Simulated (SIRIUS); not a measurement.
# Zr (Im-3m) in SIRIUS: further runs, part 2 of 2

SIRIUS 7.12.0. Earlier steps stand in the parts before.

## (4) Equation of state, WC, 23.24 Å³/atom (volume scaled by 0.98)

The input, sirius.json:

```json
{
  "control": {
    "processing_unit": "cpu",
    "std_evp_solver_name": "lapack",
    "gen_evp_solver_name": "lapack",
    "verbosity": 2,
    "print_forces": false,
    "ortho_rf": true,
    "use_second_variation": true,
    "rmt_max": 3.0,
    "num_bands_to_print": 14,
    "save_wf": true
  },
  "parameters": {
    "electronic_structure_method": "full_potential_lapwlo",
    "xc_functionals": ["XC_GGA_X_WC", "XC_GGA_C_PBE"],
    "core_relativity": "dirac",
    "valence_relativity": "iora",
    "num_fv_states": 14,
    "smearing": "fermi_dirac",
    "smearing_width": 0.0018374661,
    "pw_cutoff": 20,
    "gk_cutoff": 3.46,
    "lmax_apw": 10,
    "lmax_rho": 8,
    "lmax_pot": 8,
    "num_mag_dims": 0,
    "auto_rmt": 0,
    "ngridk": [10, 10, 10],
    "shiftk": [0, 0, 0],
    "num_dft_iter": 80,
    "energy_tol": 1e-07,
    "density_tol": 1e-05,
    "use_symmetry": true
  },
  "settings": {"tol_ne": 1e-10},
  "iterative_solver": {"type": "exact"},
  "mixer": {"type": "anderson", "beta": 0.5, "max_history": 8},
  "unit_cell": {
    "lattice_vectors": [
      [-3.3974478605, 3.3974478605, 3.3974478605],
      [3.3974478605, -3.3974478605, 3.3974478605],
      [3.3974478605, 3.3974478605, -3.3974478605]
    ],
    "atom_types": ["Zr"],
    "atom_files": {"Zr": "Zr.json"},
    "atoms": {"Zr": [[0.0, 0.0, 0.0]]}
  }
}
```

The input, Zr.json:

```json
{
  "name": "zirconium",
  "symbol": "Zr",
  "number": 40,
  "mass": 91.224,
  "rmin": 1e-06,
  "rmt": 2.54,
  "nrmt": 800,
  "rinf": 17.42,
  "core": "1s2s2p3s3p3d",
  "valence": [
    {"basis": [{"enu": 0.11, "dme": 0, "n": 0, "auto": 0}, {"enu": 0.11, "dme": 1, "n": 0, "auto": 0}]},
    {"l": 0, "n": 1, "basis": [{"enu": 0.21, "dme": 0, "n": 0, "auto": 0}]},
    {"l": 1, "n": 2, "basis": [{"enu": 0.21, "dme": 0, "n": 0, "auto": 0}]},
    {"l": 2, "n": 3, "basis": [{"enu": 0.21, "dme": 0, "n": 0, "auto": 0}]},
    {"l": 3, "n": 4, "basis": [{"enu": 0.21, "dme": 0, "n": 0, "auto": 0}]}
  ],
  "lo": [
    {"l": 0, "basis": [{"enu": 0.21, "dme": 0, "n": 0, "auto": 0}, {"enu": 0.21, "dme": 1, "n": 0, "auto": 0}]},
    {
      "l": 0,
      "basis": [{"enu": -1.6512, "dme": 0, "n": 4, "auto": 1}, {"enu": -1.6512, "dme": 1, "n": 4, "auto": 1}]
    },
    {
      "l": 0,
      "basis": [{"enu": -1.6512, "dme": 1, "n": 4, "auto": 1}, {"enu": 0.21, "dme": 0, "n": 0, "auto": 0}]
    },
    {"l": 0, "basis": [{"enu": 0.21, "dme": 0, "n": 0, "auto": 0}, {"enu": 2.69, "dme": 0, "n": 0, "auto": 0}]},
    {"l": 1, "basis": [{"enu": 0.21, "dme": 0, "n": 0, "auto": 0}, {"enu": 0.21, "dme": 1, "n": 0, "auto": 0}]},
    {
      "l": 1,
      "basis": [{"enu": -0.8459, "dme": 0, "n": 4, "auto": 1}, {"enu": -0.8459, "dme": 1, "n": 4, "auto": 1}]
    },
    {
      "l": 1,
      "basis": [{"enu": -0.8459, "dme": 1, "n": 4, "auto": 1}, {"enu": 0.21, "dme": 0, "n": 0, "auto": 0}]
    },
    {"l": 1, "basis": [{"enu": 0.21, "dme": 0, "n": 0, "auto": 0}, {"enu": 3.062, "dme": 0, "n": 0, "auto": 0}]},
    {"l": 2, "basis": [{"enu": 0.21, "dme": 0, "n": 0, "auto": 0}, {"enu": 0.21, "dme": 1, "n": 0, "auto": 0}]},
    {"l": 2, "basis": [{"enu": 0.21, "dme": 1, "n": 0, "auto": 0}, {"enu": 0.21, "dme": 2, "n": 0, "auto": 0}]},
    {"l": 2, "basis": [{"enu": 0.21, "dme": 0, "n": 0, "auto": 0}, {"enu": 2.628, "dme": 0, "n": 0, "auto": 0}]},
    {"l": 3, "basis": [{"enu": 0.21, "dme": 0, "n": 0, "auto": 0}, {"enu": 0.21, "dme": 1, "n": 0, "auto": 0}]},
    {"l": 3, "basis": [{"enu": 0.21, "dme": 0, "n": 0, "auto": 0}, {"enu": 2.907, "dme": 0, "n": 0, "auto": 0}]}
  ],
  "free_atom": [... radial grid and density of the free atom, the start of the SCF ...]
}
```

The input, sirius_start.json:

```json
{
  "control": {
    "processing_unit": "cpu",
    "std_evp_solver_name": "lapack",
    "gen_evp_solver_name": "lapack",
    "verbosity": 1,
    "print_forces": false,
    "ortho_rf": true,
    "use_second_variation": true,
    "rmt_max": 3.0,
    "num_bands_to_print": 14,
    "save_wf": false
  },
  "parameters": {
    "electronic_structure_method": "full_potential_lapwlo",
    "xc_functionals": ["XC_LDA_X", "XC_LDA_C_PW"],
    "core_relativity": "dirac",
    "valence_relativity": "iora",
    "num_fv_states": 14,
    "smearing": "fermi_dirac",
    "smearing_width": 0.0055123983,
    "pw_cutoff": 20,
    "gk_cutoff": 2.77,
    "lmax_apw": 10,
    "lmax_rho": 8,
    "lmax_pot": 8,
    "num_mag_dims": 0,
    "auto_rmt": 0,
    "ngridk": [4, 4, 4],
    "shiftk": [0, 0, 0],
    "num_dft_iter": 30,
    "energy_tol": 0.01,
    "density_tol": 0.05,
    "use_symmetry": true
  },
  "settings": {"tol_ne": 1e-10},
  "iterative_solver": {"type": "exact"},
  "mixer": {"type": "anderson", "beta": 0.5, "max_history": 8},
  "unit_cell": {
    "lattice_vectors": [
      [-3.3974478605, 3.3974478605, 3.3974478605],
      [3.3974478605, -3.3974478605, 3.3974478605],
      [3.3974478605, 3.3974478605, -3.3974478605]
    ],
    "atom_types": ["Zr"],
    "atom_files": {"Zr": "Zr.json"},
    "atoms": {"Zr": [[0.0, 0.0, 0.0]]}
  }
}
```

The run is started by

```sh
$ OMP_NUM_THREADS=1 sirius.scf --input=sirius_start.json --output=start.json
$ OMP_NUM_THREADS=1 sirius.scf --input=sirius.json --output=output.json --task=1
```

Run time: 21 s. Hardware: 1 thread of Arm Neoverse V1, shared host; peak memory 0.31 GiB.

The run converged. Its results:

| Item | Value |
| --- | --- |
| Free energy | -97923.8422 eV |
| Band gap on the k mesh | none (metal or under the smearing width) |
| All electrons inside the program's atomic spheres | Zr 37.84 (radii Zr 2.54 bohr) |

## (5) Equation of state, WC, 23.72 Å³/atom

sirius.json, as its differences from that of step 4:

```diff
@@ -40,5 +40,5 @@
     "lattice_vectors": [
-      [-3.3974478605, 3.3974478605, 3.3974478605],
-      [3.3974478605, -3.3974478605, 3.3974478605],
-      [3.3974478605, 3.3974478605, -3.3974478605]
+      [-3.4204042856, 3.4204042856, 3.4204042856],
+      [3.4204042856, -3.4204042856, 3.4204042856],
+      [3.4204042856, 3.4204042856, -3.4204042856]
     ],
```

The input, Zr.json:

```json
{
  "name": "zirconium",
  "symbol": "Zr",
  "number": 40,
  "mass": 91.224,
  "rmin": 1e-06,
  "rmt": 2.54,
  "nrmt": 800,
  "rinf": 17.42,
  "core": "1s2s2p3s3p3d",
  "valence": [
    {"basis": [{"enu": 0.1, "dme": 0, "n": 0, "auto": 0}, {"enu": 0.1, "dme": 1, "n": 0, "auto": 0}]},
    {"l": 0, "n": 1, "basis": [{"enu": 0.2, "dme": 0, "n": 0, "auto": 0}]},
    {"l": 1, "n": 2, "basis": [{"enu": 0.2, "dme": 0, "n": 0, "auto": 0}]},
    {"l": 2, "n": 3, "basis": [{"enu": 0.2, "dme": 0, "n": 0, "auto": 0}]},
    {"l": 3, "n": 4, "basis": [{"enu": 0.2, "dme": 0, "n": 0, "auto": 0}]}
  ],
  "lo": [
    {"l": 0, "basis": [{"enu": 0.2, "dme": 0, "n": 0, "auto": 0}, {"enu": 0.2, "dme": 1, "n": 0, "auto": 0}]},
    {
      "l": 0,
      "basis": [{"enu": -1.6612, "dme": 0, "n": 4, "auto": 1}, {"enu": -1.6612, "dme": 1, "n": 4, "auto": 1}]
    },
    {"l": 0, "basis": [{"enu": -1.6612, "dme": 1, "n": 4, "auto": 1}, {"enu": 0.2, "dme": 0, "n": 0, "auto": 0}]},
    {"l": 0, "basis": [{"enu": 0.2, "dme": 0, "n": 0, "auto": 0}, {"enu": 2.68, "dme": 0, "n": 0, "auto": 0}]},
    {"l": 1, "basis": [{"enu": 0.2, "dme": 0, "n": 0, "auto": 0}, {"enu": 0.2, "dme": 1, "n": 0, "auto": 0}]},
    {
      "l": 1,
      "basis": [{"enu": -0.8559, "dme": 0, "n": 4, "auto": 1}, {"enu": -0.8559, "dme": 1, "n": 4, "auto": 1}]
    },
    {"l": 1, "basis": [{"enu": -0.8559, "dme": 1, "n": 4, "auto": 1}, {"enu": 0.2, "dme": 0, "n": 0, "auto": 0}]},
    {"l": 1, "basis": [{"enu": 0.2, "dme": 0, "n": 0, "auto": 0}, {"enu": 3.052, "dme": 0, "n": 0, "auto": 0}]},
    {"l": 2, "basis": [{"enu": 0.2, "dme": 0, "n": 0, "auto": 0}, {"enu": 0.2, "dme": 1, "n": 0, "auto": 0}]},
    {"l": 2, "basis": [{"enu": 0.2, "dme": 1, "n": 0, "auto": 0}, {"enu": 0.2, "dme": 2, "n": 0, "auto": 0}]},
    {"l": 2, "basis": [{"enu": 0.2, "dme": 0, "n": 0, "auto": 0}, {"enu": 2.618, "dme": 0, "n": 0, "auto": 0}]},
    {"l": 3, "basis": [{"enu": 0.2, "dme": 0, "n": 0, "auto": 0}, {"enu": 0.2, "dme": 1, "n": 0, "auto": 0}]},
    {"l": 3, "basis": [{"enu": 0.2, "dme": 0, "n": 0, "auto": 0}, {"enu": 2.897, "dme": 0, "n": 0, "auto": 0}]}
  ],
  "free_atom": [... radial grid and density of the free atom, the start of the SCF ...]
}
```

sirius_start.json, as its differences from that of step 4:

```diff
@@ -40,5 +40,5 @@
     "lattice_vectors": [
-      [-3.3974478605, 3.3974478605, 3.3974478605],
-      [3.3974478605, -3.3974478605, 3.3974478605],
-      [3.3974478605, 3.3974478605, -3.3974478605]
+      [-3.4204042856, 3.4204042856, 3.4204042856],
+      [3.4204042856, -3.4204042856, 3.4204042856],
+      [3.4204042856, 3.4204042856, -3.4204042856]
     ],
```

The run is started by

```sh
$ OMP_NUM_THREADS=1 sirius.scf --input=sirius_start.json --output=start.json
$ OMP_NUM_THREADS=1 sirius.scf --input=sirius.json --output=output.json --task=1
```

Run time: 21 s. Hardware: 1 thread of Arm Neoverse V1, shared host; peak memory 0.31 GiB.

The run converged. Its results:

```yaml
Free_energy: -97923.8242 eV
Band_gap_on_the_k_mesh: none (metal or under the smearing width)
All_electrons_inside_the_program's_atomic_spheres: Zr 37.82 (radii Zr 2.54 bohr)
```

## (6) Equation of state, WC, 24.19 Å³/atom (volume scaled by 1.02)

sirius.json, as its differences from that of step 5:

```diff
@@ -40,5 +40,5 @@
     "lattice_vectors": [
-      [-3.4204042856, 3.4204042856, 3.4204042856],
-      [3.4204042856, -3.4204042856, 3.4204042856],
-      [3.4204042856, 3.4204042856, -3.4204042856]
+      [-3.4430566297, 3.4430566297, 3.4430566297],
+      [3.4430566297, -3.4430566297, 3.4430566297],
+      [3.4430566297, 3.4430566297, -3.4430566297]
     ],
```

Zr.json is that of step 5.

sirius_start.json, as its differences from that of step 5:

```diff
@@ -40,5 +40,5 @@
     "lattice_vectors": [
-      [-3.4204042856, 3.4204042856, 3.4204042856],
-      [3.4204042856, -3.4204042856, 3.4204042856],
-      [3.4204042856, 3.4204042856, -3.4204042856]
+      [-3.4430566297, 3.4430566297, 3.4430566297],
+      [3.4430566297, -3.4430566297, 3.4430566297],
+      [3.4430566297, 3.4430566297, -3.4430566297]
     ],
```

Potentials or basis: all-electron FP-LAPW, apw+lo standard.

The run is started by

```sh
$ OMP_NUM_THREADS=1 sirius.scf --input=sirius_start.json --output=start.json
$ OMP_NUM_THREADS=1 sirius.scf --input=sirius.json --output=output.json --task=1
```

Wall time 21 s (1 thread of Arm Neoverse V1, shared host); peak memory 0.31 GiB.

Results (log left out):

```
Free energy                                       : -97923.8019 eV
Band gap on the k mesh                            : none (metal or under the smearing width)
All electrons inside the program's atomic spheres : Zr 37.79 (radii Zr 2.54 bohr)
```

## (7) Equation of state, WC, 24.67 Å³/atom (volume scaled by 1.04)

sirius.json, as its differences from that of step 6:

```diff
@@ -40,5 +40,5 @@
     "lattice_vectors": [
-      [-3.4430566297, 3.4430566297, 3.4430566297],
-      [3.4430566297, -3.4430566297, 3.4430566297],
-      [3.4430566297, 3.4430566297, -3.4430566297]
+      [-3.4654147668, 3.4654147668, 3.4654147668],
+      [3.4654147668, -3.4654147668, 3.4654147668],
+      [3.4654147668, 3.4654147668, -3.4654147668]
     ],
```

The input, Zr.json:

```json
{
  "name": "zirconium",
  "symbol": "Zr",
  "number": 40,
  "mass": 91.224,
  "rmin": 1e-06,
  "rmt": 2.54,
  "nrmt": 800,
  "rinf": 17.42,
  "core": "1s2s2p3s3p3d",
  "valence": [
    {"basis": [{"enu": 0.09, "dme": 0, "n": 0, "auto": 0}, {"enu": 0.09, "dme": 1, "n": 0, "auto": 0}]},
    {"l": 0, "n": 1, "basis": [{"enu": 0.19, "dme": 0, "n": 0, "auto": 0}]},
    {"l": 1, "n": 2, "basis": [{"enu": 0.19, "dme": 0, "n": 0, "auto": 0}]},
    {"l": 2, "n": 3, "basis": [{"enu": 0.19, "dme": 0, "n": 0, "auto": 0}]},
    {"l": 3, "n": 4, "basis": [{"enu": 0.19, "dme": 0, "n": 0, "auto": 0}]}
  ],
  "lo": [
    {"l": 0, "basis": [{"enu": 0.19, "dme": 0, "n": 0, "auto": 0}, {"enu": 0.19, "dme": 1, "n": 0, "auto": 0}]},
    {
      "l": 0,
      "basis": [{"enu": -1.6712, "dme": 0, "n": 4, "auto": 1}, {"enu": -1.6712, "dme": 1, "n": 4, "auto": 1}]
    },
    {
      "l": 0,
      "basis": [{"enu": -1.6712, "dme": 1, "n": 4, "auto": 1}, {"enu": 0.19, "dme": 0, "n": 0, "auto": 0}]
    },
    {"l": 0, "basis": [{"enu": 0.19, "dme": 0, "n": 0, "auto": 0}, {"enu": 2.67, "dme": 0, "n": 0, "auto": 0}]},
    {"l": 1, "basis": [{"enu": 0.19, "dme": 0, "n": 0, "auto": 0}, {"enu": 0.19, "dme": 1, "n": 0, "auto": 0}]},
    {
      "l": 1,
      "basis": [{"enu": -0.8659, "dme": 0, "n": 4, "auto": 1}, {"enu": -0.8659, "dme": 1, "n": 4, "auto": 1}]
    },
    {
      "l": 1,
      "basis": [{"enu": -0.8659, "dme": 1, "n": 4, "auto": 1}, {"enu": 0.19, "dme": 0, "n": 0, "auto": 0}]
    },
    {"l": 1, "basis": [{"enu": 0.19, "dme": 0, "n": 0, "auto": 0}, {"enu": 3.042, "dme": 0, "n": 0, "auto": 0}]},
    {"l": 2, "basis": [{"enu": 0.19, "dme": 0, "n": 0, "auto": 0}, {"enu": 0.19, "dme": 1, "n": 0, "auto": 0}]},
    {"l": 2, "basis": [{"enu": 0.19, "dme": 1, "n": 0, "auto": 0}, {"enu": 0.19, "dme": 2, "n": 0, "auto": 0}]},
    {"l": 2, "basis": [{"enu": 0.19, "dme": 0, "n": 0, "auto": 0}, {"enu": 2.608, "dme": 0, "n": 0, "auto": 0}]},
    {"l": 3, "basis": [{"enu": 0.19, "dme": 0, "n": 0, "auto": 0}, {"enu": 0.19, "dme": 1, "n": 0, "auto": 0}]},
    {"l": 3, "basis": [{"enu": 0.19, "dme": 0, "n": 0, "auto": 0}, {"enu": 2.887, "dme": 0, "n": 0, "auto": 0}]}
  ],
  "free_atom": [... radial grid and density of the free atom, the start of the SCF ...]
}
```

sirius_start.json, as its differences from that of step 6:

```diff
@@ -40,5 +40,5 @@
     "lattice_vectors": [
-      [-3.4430566297, 3.4430566297, 3.4430566297],
-      [3.4430566297, -3.4430566297, 3.4430566297],
-      [3.4430566297, 3.4430566297, -3.4430566297]
+      [-3.4654147668, 3.4654147668, 3.4654147668],
+      [3.4654147668, -3.4654147668, 3.4654147668],
+      [3.4654147668, 3.4654147668, -3.4654147668]
     ],
```

The run is started by

```sh
$ OMP_NUM_THREADS=1 sirius.scf --input=sirius_start.json --output=start.json
$ OMP_NUM_THREADS=1 sirius.scf --input=sirius.json --output=output.json --task=1
```

Wall time 22 s (1 thread of Arm Neoverse V1, shared host); peak memory 0.32 GiB.

Results (log left out):

* Free energy: -97923.7761 eV
* Band gap on the k mesh: none (metal or under the smearing width)
* All electrons inside the program's atomic spheres: Zr 37.77 (radii Zr 2.54 bohr)

## (8) Equation of state, WC, 25.14 Å³/atom (volume scaled by 1.06)

sirius.json, as its differences from that of step 7:

```diff
@@ -40,5 +40,5 @@
     "lattice_vectors": [
-      [-3.4654147668, 3.4654147668, 3.4654147668],
-      [3.4654147668, -3.4654147668, 3.4654147668],
-      [3.4654147668, 3.4654147668, -3.4654147668]
+      [-3.4874880675, 3.4874880675, 3.4874880675],
+      [3.4874880675, -3.4874880675, 3.4874880675],
+      [3.4874880675, 3.4874880675, -3.4874880675]
     ],
```

The input, Zr.json:

```json
{
  "name": "zirconium",
  "symbol": "Zr",
  "number": 40,
  "mass": 91.224,
  "rmin": 1e-06,
  "rmt": 2.54,
  "nrmt": 800,
  "rinf": 17.42,
  "core": "1s2s2p3s3p3d",
  "valence": [
    {"basis": [{"enu": 0.08, "dme": 0, "n": 0, "auto": 0}, {"enu": 0.08, "dme": 1, "n": 0, "auto": 0}]},
    {"l": 0, "n": 1, "basis": [{"enu": 0.18, "dme": 0, "n": 0, "auto": 0}]},
    {"l": 1, "n": 2, "basis": [{"enu": 0.18, "dme": 0, "n": 0, "auto": 0}]},
    {"l": 2, "n": 3, "basis": [{"enu": 0.18, "dme": 0, "n": 0, "auto": 0}]},
    {"l": 3, "n": 4, "basis": [{"enu": 0.18, "dme": 0, "n": 0, "auto": 0}]}
  ],
  "lo": [
    {"l": 0, "basis": [{"enu": 0.18, "dme": 0, "n": 0, "auto": 0}, {"enu": 0.18, "dme": 1, "n": 0, "auto": 0}]},
    {
      "l": 0,
      "basis": [{"enu": -1.6812, "dme": 0, "n": 4, "auto": 1}, {"enu": -1.6812, "dme": 1, "n": 4, "auto": 1}]
    },
    {
      "l": 0,
      "basis": [{"enu": -1.6812, "dme": 1, "n": 4, "auto": 1}, {"enu": 0.18, "dme": 0, "n": 0, "auto": 0}]
    },
    {"l": 0, "basis": [{"enu": 0.18, "dme": 0, "n": 0, "auto": 0}, {"enu": 2.66, "dme": 0, "n": 0, "auto": 0}]},
    {"l": 1, "basis": [{"enu": 0.18, "dme": 0, "n": 0, "auto": 0}, {"enu": 0.18, "dme": 1, "n": 0, "auto": 0}]},
    {
      "l": 1,
      "basis": [{"enu": -0.8759, "dme": 0, "n": 4, "auto": 1}, {"enu": -0.8759, "dme": 1, "n": 4, "auto": 1}]
    },
    {
      "l": 1,
      "basis": [{"enu": -0.8759, "dme": 1, "n": 4, "auto": 1}, {"enu": 0.18, "dme": 0, "n": 0, "auto": 0}]
    },
    {"l": 1, "basis": [{"enu": 0.18, "dme": 0, "n": 0, "auto": 0}, {"enu": 3.032, "dme": 0, "n": 0, "auto": 0}]},
    {"l": 2, "basis": [{"enu": 0.18, "dme": 0, "n": 0, "auto": 0}, {"enu": 0.18, "dme": 1, "n": 0, "auto": 0}]},
    {"l": 2, "basis": [{"enu": 0.18, "dme": 1, "n": 0, "auto": 0}, {"enu": 0.18, "dme": 2, "n": 0, "auto": 0}]},
    {"l": 2, "basis": [{"enu": 0.18, "dme": 0, "n": 0, "auto": 0}, {"enu": 2.598, "dme": 0, "n": 0, "auto": 0}]},
    {"l": 3, "basis": [{"enu": 0.18, "dme": 0, "n": 0, "auto": 0}, {"enu": 0.18, "dme": 1, "n": 0, "auto": 0}]},
    {"l": 3, "basis": [{"enu": 0.18, "dme": 0, "n": 0, "auto": 0}, {"enu": 2.877, "dme": 0, "n": 0, "auto": 0}]}
  ],
  "free_atom": [... radial grid and density of the free atom, the start of the SCF ...]
}
```

sirius_start.json, as its differences from that of step 7:

```diff
@@ -40,5 +40,5 @@
     "lattice_vectors": [
-      [-3.4654147668, 3.4654147668, 3.4654147668],
-      [3.4654147668, -3.4654147668, 3.4654147668],
-      [3.4654147668, 3.4654147668, -3.4654147668]
+      [-3.4874880675, 3.4874880675, 3.4874880675],
+      [3.4874880675, -3.4874880675, 3.4874880675],
+      [3.4874880675, 3.4874880675, -3.4874880675]
     ],
```

The run is started by

```sh
$ OMP_NUM_THREADS=1 sirius.scf --input=sirius_start.json --output=start.json
$ OMP_NUM_THREADS=1 sirius.scf --input=sirius.json --output=output.json --task=1
```

It took 22 s on 1 thread of Arm Neoverse V1, shared host; peak memory 0.32 GiB.

It converged, with:

| Quantity | Value |
| --- | --- |
| Free energy | -97923.7467 eV |
| Band gap on the k mesh | none (metal or under the smearing width) |
| All electrons inside the program's atomic spheres | Zr 37.74 (radii Zr 2.54 bohr) |

## (9) Equation of state, WC

Potentials or basis: all-electron FP-LAPW, apw+lo standard.

This step only gathers the single runs of the series.

What came out:

| Item | Value |
| --- | --- |
| Equilibrium volume | 21.79 Å³/atom (rough: see the caveat) |
| Bulk modulus | 92 GPa (rough) |

Energy against volume, from the lowest point:
| volume (Å³/atom) | energy (meV/atom) |
| --- | --- |
| 22.296 | 0.00 |
| 22.770 | 8.75 |
| 23.245 | 22.28 |
| 23.719 | 40.35 |
| 24.193 | 62.65 |
| 24.668 | 88.43 |
| 25.142 | 117.76 |

Caveat: the minimum lies near or beyond the end of the volumes run.
